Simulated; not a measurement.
A relaxation computed with an electronic-structure code, from input to last step.

```yaml
crystal:
  lattice:
    - [0.0, 3.229821858, 3.229821858]
    - [3.229821858, 0.0, 3.229821858]
    - [3.229821858, 3.229821858, 0.0]
  atoms:
    - { symbol: Ti, position: [0.5, 0.5, 0.5], spin: -0.29 }
    - { symbol: Ti, position: [0.75, 0.75, 0.75], spin: -0.29 }
    - { symbol: Co, position: [0.125, 0.125, 0.125], spin: 0.76 }
    - { symbol: Co, position: [0.625, 0.125, 0.125], spin: 0.76 }
    - { symbol: Co, position: [0.125, 0.125, 0.625], spin: 0.76 }
    - { symbol: Co, position: [0.125, 0.625, 0.125], spin: 0.76 }
basis:
  ecutwfc: 420
kpoints:
  mp_grid: { grid: [10, 10, 10] }
hamiltonian:
  xc: pbe
scf:
  occupations: { method: gaussian, width: 0.1 }
output:
  forces: true
  stress: true
  eigenvalues: true
  populations: true
  write_density: true
  write_potential: true
  elf: true
  volumetric_format: npy
magnetization:
  spin_polarized: true
relax:
  adjacent_minimum: "off"
  f_tol: 0.008
  max_steps: 50
  cell: { stress_tol: 0.08, p_target: 20.0 }
```

```bash
dft run input.yaml --threads 1 --pin off --max-ram 2560MiB --backend cpu --events-out ev --progress --plain --runs-dir out
```

These are results of DFT PBE, scalar-relativistic, plane waves, PAW, not measurements.

Of 4 frames 3 are shown, positions in Å and forces in eV/Å; the SCF threshold varies from step to step. Steps run on the plane waves of an earlier cell, with a Pulay correction in the pressure. The basis is chosen afresh for the last frame, the zero of the energies, and at times for earlier ones too; energy and pressure step there, also at an unchanged geometry. The relaxation lowers the enthalpy F + PV at the target pressure, so the free energy itself can rise.

```xyz
6
Lattice="0.0000 3.2298 3.2298 3.2298 0.0000 3.2298 3.2298 3.2298 0.0000" Properties=species:S:1:pos:R:3:forces:R:3 pbc="T T T" step=1 free_energy_over_end_meV_per_atom=2.19 pressure_GPa=20.46
Ti    3.2298    3.2298    3.2298    0.0000    0.0000    0.0000
Ti    4.8447    4.8447    4.8447    0.0000    0.0000    0.0000
Co    0.8075    0.8075    0.8075    0.0000    0.0000    0.0000
Co    0.8075    2.4224    2.4224    0.0000    0.0000    0.0000
Co    2.4224    2.4224    0.8075    0.0000    0.0000    0.0000
Co    2.4224    0.8075    2.4224    0.0000    0.0000    0.0000
6
Lattice="0.0000 3.2312 3.2312 3.2312 0.0000 3.2312 3.2312 3.2312 0.0000" Properties=species:S:1:pos:R:3:forces:R:3 pbc="T T T" step=2 free_energy_over_end_meV_per_atom=0.43 pressure_GPa=20.09
Ti    3.2312    3.2312    3.2312    0.0000    0.0000    0.0000
Ti    4.8467    4.8467    4.8467    0.0000    0.0000    0.0000
Co    0.8078    0.8078    0.8078    0.0000    0.0000    0.0000
Co    0.8078    2.4234    2.4234    0.0000    0.0000    0.0000
Co    2.4234    2.4234    0.8078    0.0000    0.0000    0.0000
Co    2.4234    0.8078    2.4234    0.0000    0.0000    0.0000
6
Lattice="0.0000 3.2315 3.2315 3.2315 0.0000 3.2315 3.2315 3.2315 0.0000" Properties=species:S:1:pos:R:3:forces:R:3 pbc="T T T" step=4 free_energy_over_end_meV_per_atom=0.00 pressure_GPa=20.00
Ti    3.2315    3.2315    3.2315    0.0000    0.0000    0.0000
Ti    4.8472    4.8472    4.8472    0.0000    0.0000    0.0000
Co    0.8079    0.8079    0.8079    0.0000    0.0000    0.0000
Co    0.8079    2.4236    2.4236    0.0000    0.0000    0.0000
Co    2.4236    2.4236    0.8079    0.0000    0.0000    0.0000
Co    2.4236    0.8079    2.4236    0.0000    0.0000    0.0000
```

Time: 2.5 min on 1 thread of Intel(R) Xeon(R) Platinum 8175M CPU @ 2.50GHz (Skylake/Cascade Lake), with other jobs on the host, peak memory 0.66 GiB.